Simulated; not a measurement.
# SnAu (Yuanjiangite) (P6_3/mmc): a series of runs, part 2 of 2

The steps go on from the part before.

## Step 3: Single point, PBE

File input.yaml:

```yaml
crystal:
  lattice:
    - [4.314, 0.0, 0.0]
    - [-2.157, 3.7360335919, 0.0]
    - [0.0, 0.0, 5.512]
  atoms:
    - { symbol: Au, position: [0.0, 0.0, 0.5] }
    - { symbol: Au, position: [0.0, 0.0, 0.0] }
    - { symbol: Sn, position: [0.6666666667, 0.3333333333, 0.75] }
    - { symbol: Sn, position: [0.3333333333, 0.6666666667, 0.25] }
hamiltonian:
  xc: pbe
  pseudopotentials: { kind: paw }
kpoints:
  mp_grid: { grid: [7, 7, 5] }
scf:
  occupations: { method: gaussian, width: 0.027 }
output:
  forces: true
  stress: true
  eigenvalues: true
  write_density: true
  write_potential: true
  elf: true
  volumetric_format: npy
```

Potentials or basis: built-in PAW.

Launch:

```
> dft run input.yaml --threads 2 --pin off --max-ram 5632MiB --backend cpu --events-out ev --progress --plain --runs-dir out
```

The log of the run:

```text
Warning: RAYON_NUM_THREADS=2 ignored (pool sized by the plan → 2); use --threads N
Engine: dft, x86_64-unknown-linux-gnu
Pseudopotentials: kind: paw
Pseudopotential: Au, paw, valence charge 19, recommended cutoff 420 eV (normal), Au.paw
Pseudopotential: Sn, paw, valence charge 14, recommended cutoff 420 eV (normal), Sn.paw
Functional definition: PBE
  parameter kappa = 0.804
  parameter beta = 0.06672455060314922
  exchange = pbe_x(kappa = kappa, mu = beta*pi^2/3)
  correlation = pbe_c(beta = beta)
Crystal: 4 atoms, lattice volume = 88.838 Å³
Basis set: ecut = 420 eV, 1753 PW (Γ), exchange–correlation on 60×60×80 points (8 copies of the dense FFT grid, shifted against one another)
Bands: 40, of which v1, the nominal top of the filled ones, is band 33 counted from 1 (32 counted from 0)
Symmetry: 24 space group operations
Space group: P63/mmc (ITA 194), of the structure as read, at distance tolerance 4.5e-5 Å
k-points: 24 of 245
Non-local potential: Au, projectors of the file, l = 0: 3, l = 1: 2, l = 2: 2, l = 3: 1
Non-local potential: Sn, projectors of the file, l = 0: 2, l = 1: 2, l = 2: 2, l = 3: 2
PAW form: soft (Blöchl's): semilocal exchange-correlation on the pseudo side does not see the compensation charge
PAW one-centre angular grid: Au, 590 points (default); XC on 64 Gauss nodes
PAW one-centre angular grid: Sn, 590 points (default); XC on 64 Gauss nodes
Initial density: superposition of atomic densities (neutral atoms: chi_scale 0, normalization atom), corrected by the library's trained network
Initial wavefunctions: pseudopotential atomic-orbital guess
Functional: x = pbe(κ = 0.804, μ = 0.2195149727645171), c = pbe(β = 0.06672455060314922)
SCF iter   1: F=—  HF=-38347.680909 eV  |F-HF|=—  |Δ(HF+E_count)|=         —  Δρ=1.79e-3  dr2=1.97e-3  ethr=1.77e-3  ⟨swp⟩=7.0  Hψ=3975  notcnv=0  defer=3
preconditioner: auto → LDOS  [insulator: Δε(μ)=0.041 eV  Ē_g=15.799 eV  σ=0.027 eV  W_gap=0.68  n_scr=22 (ndim 8)  ℏωp=27.9 eV  f_vac=0.022  D(μ)=2.44/eV (n_scr^D=20)  ε∞_Penn≈4.1  β→1.0]
SCF iter   2: F=—  HF=-38347.682063 eV  |F-HF|=—  |Δ(HF+E_count)|=   1.15e-3  Δρ=8.32e-4  dr2=4.99e-4  ethr=2.98e-6  ⟨swp⟩=2.6  Hψ=2083  notcnv=0  defer=50
SCF iter   3: F=—  HF=-38347.681926 eV  |F-HF|=—  |Δ(HF+E_count)|=   1.37e-4  Δρ=2.26e-4  dr2=4.81e-5  ethr=7.56e-7  ⟨swp⟩=2.0  Hψ=1689  notcnv=0  defer=50
SCF iter   4: F=—  HF=-38347.681955 eV  |F-HF|=—  |Δ(HF+E_count)|=   2.84e-5  Δρ=5.29e-5  dr2=3.80e-6  ethr=7.28e-8  ⟨swp⟩=2.0  Hψ=1219  notcnv=0  defer=50
SCF iter   5: F=—  HF=-38347.681954 eV  |F-HF|=—  |Δ(HF+E_count)|=   3.10e-7  Δρ=2.25e-5  dr2=3.02e-7  ethr=5.76e-9  ⟨swp⟩=2.0  Hψ=1503  notcnv=0  defer=50
SCF iter   6: F=-38347.681954 eV  HF=-38347.681954 eV  |F-HF|=1.33e-8  |Δ(HF+E_count)|=   8.48e-8  Δρ=4.02e-6  dr2=1.81e-8  ethr=1.52e-10  ⟨swp⟩=13.4  Hψ=7125  notcnv=0
SCF 1 converged in 6 iterations: F = -38347.681954 eV  dr2 = 1.81e-8
SCF converged after 6 iterations
Free energy (F): -38347.681954 eV
Harris-Foulkes:  -38347.681954 eV  (|F-HF|=1.33e-8)
Internal energy: -38347.681004 eV  (E = F + TS)
E sigma→0 (E₀):  -38347.681479 eV
Entropy (-TS):   -0.000950 eV (-0.238 meV/atom)
Fermi energy:    14.637775 eV
--- Per-component energies (eV) ---
  E_band       = -730.385048
  E_kinetic    = 1585.588944
  E_local      = -6244.079181  (includes V_loc(G=0)·N_el)
  E_nonlocal   = 80.336070
  E_hartree    = 3013.992447
  E_xc         = -1223.233223
  E_vxc        = -745.592828  (∫ρ·V_xc dr)
  E_paw        = -27686.373428  (= ΣΔE_a)
  E_vpaw       = -1434.623557  (= ΣTr[D̂ρ^β])
  E_aug_tail   = 0.002737  (compensation charges beyond the density's cutoff)
  E_ewald      = -7873.915370
  E_smearing   = -0.000950  (= −TS)
  E_closure    = 0.000000  (closes the sum)
  Σ components = -38347.681954   (vs F -38347.681954, Δ=0.00e0)
--- Forces (eV/Å), atoms counted from 1 ---
  atom   1  Au     0.00000000     0.00000000     0.00000000
  atom   2  Au     0.00000000     0.00000000     0.00000000
  atom   3  Sn     0.00000000    -0.00000000    -0.00000000
  atom   4  Sn     0.00000000     0.00000000     0.00000000
  max |Σ_I F_I| component: 1.85e-17 eV/Å
--- Stress (GPa, compression-positive) ---
        5.866518       0.000000       0.000000
        0.000000       5.866518       0.000000
        0.000000       0.000000       7.872430
  P = ⅓ Tr σ = 6.5352 GPa (65.352 kbar)
--- Band table (eV; the first three rows and the last of 24) ---
  k-point 0: bands = ["-91.6269", "-91.6188", "-43.1824", "-43.0574", "-43.0574", "-43.0396", "-43.0396", "-42.9858", "-6.9396", "-6.9396", "-6.9256", "-6.9256", "-6.9180", "-6.9180", "-6.8977", "-6.8800", "-6.8730", "-6.8730", "3.6593", "7.9055", "8.2572", "8.3983", "8.3983", "8.4435", "9.2343", "9.2343", "9.9296", "9.9296", "10.9059", "10.9059", "13.8644", "15.6076", "15.6076", "17.6337", "17.8350", "18.0965", "18.0965", "18.9212", "20.6519", "20.6519"]
  k-point 1: bands = ["-91.6261", "-91.6195", "-43.1638", "-43.0557", "-43.0557", "-43.0413", "-43.0413", "-43.0047", "-6.9387", "-6.9387", "-6.9271", "-6.9271", "-6.9133", "-6.9133", "-6.8958", "-6.8815", "-6.8772", "-6.8772", "3.8828", "6.8693", "8.1640", "8.5419", "8.5419", "9.3311", "9.3311", "9.5916", "9.8000", "9.8000", "10.6172", "10.6172", "13.6764", "16.0158", "16.0158", "17.1194", "18.0218", "18.0218", "18.1494", "19.0419", "20.5445", "20.5445"]
  k-point 2: bands = ["-91.6241", "-91.6216", "-43.1149", "-43.0542", "-43.0513", "-43.0513", "-43.0458", "-43.0458", "-6.9356", "-6.9356", "-6.9310", "-6.9310", "-6.9018", "-6.9018", "-6.8910", "-6.8881", "-6.8881", "-6.8855", "4.5322", "5.5533", "8.8688", "8.9344", "8.9344", "9.4309", "9.4309", "9.6108", "9.6108", "9.6724", "10.0622", "10.0622", "14.1983", "15.6462", "16.8971", "16.8971", "17.6721", "17.6721", "19.2769", "19.3304", "20.2689", "20.4506"]
  k-point 23: bands = ["-91.6241", "-91.6216", "-43.1149", "-43.0541", "-43.0518", "-43.0516", "-43.0462", "-43.0461", "-6.9275", "-6.9233", "-6.9204", "-6.9159", "-6.9140", "-6.9096", "-6.9077", "-6.8944", "-6.8700", "-6.8693", "6.4066", "6.4937", "8.3385", "8.8611", "8.8933", "9.3678", "9.3936", "9.8213", "9.8958", "9.9705", "10.0081", "10.2414", "11.2257", "11.6337", "12.5928", "13.0903", "18.4473", "19.5641", "20.2036", "20.5089", "21.6748", "22.3050"]
```

v_z.tsv:

```text
# z_ang	v_es[eV]	v_tot[eV]
# format = dft-planar-average/11
# xc	pbe
# density_cutoff_ev	1680
# datasets	Au=:simpson_from_first_knot:soft	Sn=:simpson_from_first_knot:soft
# lattice	4.314000000	0.000000000	0.000000000
# lattice	-2.157000000	3.736033592	0.000000000
# lattice	0.000000000	0.000000000	5.512000000
# sites	4
# site	79	0.000000000	0.000000000	2.756000000
# site	79	0.000000000	0.000000000	0.000000000
# site	50	2.157000000	1.245344531	4.134000000
# site	50	0.000000000	2.490689061	1.378000000
0.000000	7.241032e0	-4.551115e0
0.137800	7.306863e0	-4.425574e0
0.275600	7.480890e0	-4.082631e0
0.413400	7.699081e0	-3.613120e0
0.551200	8.087051e0	-2.960892e0
0.689000	8.891119e0	-1.991585e0
[... 32 lines left out ...]
5.236400	7.480890e0	-4.082631e0
5.374200	7.306863e0	-4.425574e0
```

It took 2 s on 2 threads of Intel Xeon Platinum 8375C at 2.90GHz (Ice Lake), shared host; peak memory 0.47 GiB.

Results:

* Free energy: -38347.6820 eV
* Pressure: 6.5 GPa
* Band gap on the k mesh: none (metal or under the smearing width)

The run has no spin-orbit coupling, so splittings on Au are missing.

## Step 4: Single point, PBE

Edit input.yaml of step 3 so:

```diff
@@ -16,3 +16,3 @@
 scf:
-  occupations: { method: gaussian, width: 0.027 }
+  occupations: { method: gaussian, width: 0.028 }
 output:
@@ -21,5 +21 @@
   eigenvalues: true
-  write_density: true
-  write_potential: true
-  elf: true
-  volumetric_format: npy
```

Potentials or basis: built-in PAW.

Launch:

```
> dft run input.yaml --threads 2 --pin off --max-ram 5632MiB --backend cpu --events-out ev --progress --plain --runs-dir out
```

The log of the run:

```text
Warning: RAYON_NUM_THREADS=2 ignored (pool sized by the plan → 2); use --threads N
Engine: dft, x86_64-unknown-linux-gnu
Pseudopotentials: kind: paw
Pseudopotential: Au, paw, valence charge 19, recommended cutoff 420 eV (normal), Au.paw
Pseudopotential: Sn, paw, valence charge 14, recommended cutoff 420 eV (normal), Sn.paw
Functional definition: PBE
  parameter kappa = 0.804
  parameter beta = 0.06672455060314922
  exchange = pbe_x(kappa = kappa, mu = beta*pi^2/3)
  correlation = pbe_c(beta = beta)
Crystal: 4 atoms, lattice volume = 88.838 Å³
Basis set: ecut = 420 eV, 1753 PW (Γ), exchange–correlation on 60×60×80 points (8 copies of the dense FFT grid, shifted against one another)
Bands: 40, of which v1, the nominal top of the filled ones, is band 33 counted from 1 (32 counted from 0)
Symmetry: 24 space group operations
Space group: P63/mmc (ITA 194), of the structure as read, at distance tolerance 4.5e-5 Å
k-points: 24 of 245
Non-local potential: Au, projectors of the file, l = 0: 3, l = 1: 2, l = 2: 2, l = 3: 1
Non-local potential: Sn, projectors of the file, l = 0: 2, l = 1: 2, l = 2: 2, l = 3: 2
PAW form: soft (Blöchl's): semilocal exchange-correlation on the pseudo side does not see the compensation charge
PAW one-centre angular grid: Au, 590 points (default); XC on 64 Gauss nodes
PAW one-centre angular grid: Sn, 590 points (default); XC on 64 Gauss nodes
Initial density: superposition of atomic densities (neutral atoms: chi_scale 0, normalization atom), corrected by the library's trained network
Initial wavefunctions: pseudopotential atomic-orbital guess
Functional: x = pbe(κ = 0.804, μ = 0.2195149727645171), c = pbe(β = 0.06672455060314922)
SCF iter   1: F=—  HF=-38347.680940 eV  |F-HF|=—  |Δ(HF+E_count)|=         —  Δρ=1.78e-3  dr2=1.95e-3  ethr=1.77e-3  ⟨swp⟩=7.1  Hψ=3985  notcnv=0  defer=3
preconditioner: auto → LDOS  [insulator: Δε(μ)=0.041 eV  Ē_g=15.799 eV  σ=0.028 eV  W_gap=0.67  n_scr=22 (ndim 8)  ℏωp=27.9 eV  f_vac=0.022  D(μ)=2.46/eV (n_scr^D=20)  ε∞_Penn≈4.1  β→1.0]
SCF iter   2: F=—  HF=-38347.682101 eV  |F-HF|=—  |Δ(HF+E_count)|=   1.16e-3  Δρ=8.31e-4  dr2=4.97e-4  ethr=2.96e-6  ⟨swp⟩=2.7  Hψ=2085  notcnv=0  defer=50
SCF iter   3: F=—  HF=-38347.681966 eV  |F-HF|=—  |Δ(HF+E_count)|=   1.34e-4  Δρ=2.26e-4  dr2=4.81e-5  ethr=7.53e-7  ⟨swp⟩=2.0  Hψ=1689  notcnv=0  defer=26
automatic band count: iteration 3 solves 39 bands in place of 40: the levels show a gap, and the empty bands left out lie too high to hold charge; the band table lists the bands solved (type scf.n_extra_bands for more)
SCF iter   4: F=—  HF=-38347.681991 eV  |F-HF|=—  |Δ(HF+E_count)|=   2.45e-5  Δρ=5.30e-5  dr2=3.80e-6  ethr=7.29e-8  ⟨swp⟩=2.0  Hψ=1220  notcnv=0  defer=26
SCF iter   5: F=—  HF=-38347.681990 eV  |F-HF|=—  |Δ(HF+E_count)|=   3.04e-7  Δρ=2.24e-5  dr2=2.98e-7  ethr=5.75e-9  ⟨swp⟩=2.0  Hψ=1503  notcnv=0  defer=26
SCF iter   6: F=-38347.681990 eV  HF=-38347.681990 eV  |F-HF|=1.29e-8  |Δ(HF+E_count)|=   8.31e-8  Δρ=4.01e-6  dr2=1.78e-8  ethr=1.52e-10  ⟨swp⟩=8.5  Hψ=4014  notcnv=0
SCF 1 converged in 6 iterations: F = -38347.681990 eV  dr2 = 1.78e-8
SCF converged after 6 iterations
Free energy (F): -38347.681990 eV
Harris-Foulkes:  -38347.681990 eV  (|F-HF|=1.29e-8)
Internal energy: -38347.680965 eV  (E = F + TS)
E sigma→0 (E₀):  -38347.681478 eV
Entropy (-TS):   -0.001025 eV (-0.256 meV/atom)
Fermi energy:    14.637773 eV
--- Per-component energies (eV) ---
  E_band       = -730.390860
  E_kinetic    = 1585.586249
  E_local      = -6244.071149  (includes V_loc(G=0)·N_el)
  E_nonlocal   = 80.336135
  E_hartree    = 3013.987936
  E_xc         = -1223.231040
  E_vxc        = -745.590395  (∫ρ·V_xc dr)
  E_paw        = -27686.376462  (= ΣΔE_a)
  E_vpaw       = -1434.628339  (= ΣTr[D̂ρ^β])
  E_aug_tail   = 0.002737  (compensation charges beyond the density's cutoff)
  E_ewald      = -7873.915370
  E_smearing   = -0.001025  (= −TS)
  E_closure    = 0.000000  (closes the sum)
  Σ components = -38347.681990   (vs F -38347.681990, Δ=0.00e0)
--- Forces (eV/Å), atoms counted from 1 ---
  atom   1  Au     0.00000000     0.00000000     0.00000000
  atom   2  Au     0.00000000     0.00000000    -0.00000000
  atom   3  Sn     0.00000000    -0.00000000    -0.00000000
  atom   4  Sn     0.00000000     0.00000000     0.00000000
  max |Σ_I F_I| component: 1.39e-17 eV/Å
--- Stress (GPa, compression-positive) ---
        5.864078      -0.000000       0.000000
       -0.000000       5.864078       0.000000
        0.000000       0.000000       7.864526
  P = ⅓ Tr σ = 6.5309 GPa (65.309 kbar)
--- Band table (eV; the first three rows and the last of 24) ---
  k-point 0: bands = ["-91.6271", "-91.6189", "-43.1825", "-43.0576", "-43.0576", "-43.0397", "-43.0397", "-42.9859", "-6.9398", "-6.9398", "-6.9256", "-6.9256", "-6.9180", "-6.9180", "-6.8979", "-6.8802", "-6.8731", "-6.8731", "3.6592", "7.9054", "8.2571", "8.3983", "8.3983", "8.4434", "9.2343", "9.2343", "9.9295", "9.9295", "10.9059", "10.9059", "13.8643", "15.6076", "15.6076", "17.6337", "17.8350", "18.0964", "18.0964", "18.9212", "20.6519"]
  k-point 1: bands = ["-91.6263", "-91.6197", "-43.1639", "-43.0559", "-43.0559", "-43.0414", "-43.0414", "-43.0048", "-6.9388", "-6.9388", "-6.9272", "-6.9272", "-6.9134", "-6.9134", "-6.8959", "-6.8816", "-6.8773", "-6.8773", "3.8828", "6.8692", "8.1640", "8.5418", "8.5418", "9.3311", "9.3311", "9.5916", "9.7999", "9.7999", "10.6172", "10.6172", "13.6763", "16.0158", "16.0158", "17.1193", "18.0217", "18.0217", "18.1493", "19.0418", "20.5445"]
  k-point 2: bands = ["-91.6242", "-91.6217", "-43.1151", "-43.0543", "-43.0514", "-43.0514", "-43.0459", "-43.0459", "-6.9357", "-6.9357", "-6.9311", "-6.9311", "-6.9019", "-6.9019", "-6.8911", "-6.8883", "-6.8883", "-6.8857", "4.5322", "5.5533", "8.8687", "8.9343", "8.9343", "9.4308", "9.4308", "9.6107", "9.6107", "9.6723", "10.0621", "10.0621", "14.1982", "15.6462", "16.8971", "16.8971", "17.6721", "17.6721", "19.2769", "19.3303", "20.2689"]
  k-point 23: bands = ["-91.6242", "-91.6217", "-43.1150", "-43.0543", "-43.0519", "-43.0518", "-43.0464", "-43.0462", "-6.9277", "-6.9234", "-6.9205", "-6.9160", "-6.9141", "-6.9097", "-6.9078", "-6.8945", "-6.8702", "-6.8695", "6.4066", "6.4937", "8.3385", "8.8610", "8.8933", "9.3677", "9.3935", "9.8212", "9.8957", "9.9704", "10.0081", "10.2414", "11.2256", "11.6336", "12.5927", "13.0902", "18.4472", "19.5640", "20.2036", "20.5089", "21.6748"]
```

Run time: 1.6 s. Hardware: 2 threads of Intel Xeon Platinum 8375C at 2.90GHz (Ice Lake), shared host; peak memory 0.45 GiB.

What came out:

```yaml
Free_energy: -38347.6820 eV
Pressure: 6.5 GPa
Band_gap_on_the_k_mesh: none (metal or under the smearing width)
```

Stress tensor (GPa, compression positive):
```
5.86 0.00 0.00
0.00 5.86 0.00
0.00 0.00 7.86
```

Levels at points of the mesh, in eV from the Fermi level:
| k point | band 29 | band 30 | band 31 | band 32 | band 33 | band 34 | band 35 | band 36 | band 37 | band 38 |
| --- | --- | --- | --- | --- | --- | --- | --- | --- | --- | --- |
| (0.00, 0.00, 0.00) | -3.73 | -3.73 | -0.77 | 0.97 | 0.97 | 3.00 | 3.20 | 3.46 | 3.46 | 4.28 |

## Step 5: Summary

```csv
task,level,cell,smearing,gap on the mesh (eV),pressure (GPa)
relaxation of cell and atoms,BLYP+D4,relaxed,fermi-dirac 0.05 eV,-,0.0
single point,PBE,as given,gaussian 0.027 eV,none,6.5
single point,PBE,as given,gaussian 0.028 eV,none,6.5
```

Alike in all rows: potentials or basis built-in PAW; no spin polarisation; k mesh 7 × 7 × 5; cutoff (eV) 420.

Caveats: the plane-wave basis is chosen anew once the cell has moved, so the energies of steps on either side of that aren't comparable (some runs); the PAW data sets come from PBE, with cores solved anew for the run's functional, which leaves a small shift of forces and pressure (some runs).

Total energies depend on the potentials used, so only differences within one code and one set of settings carry meaning.
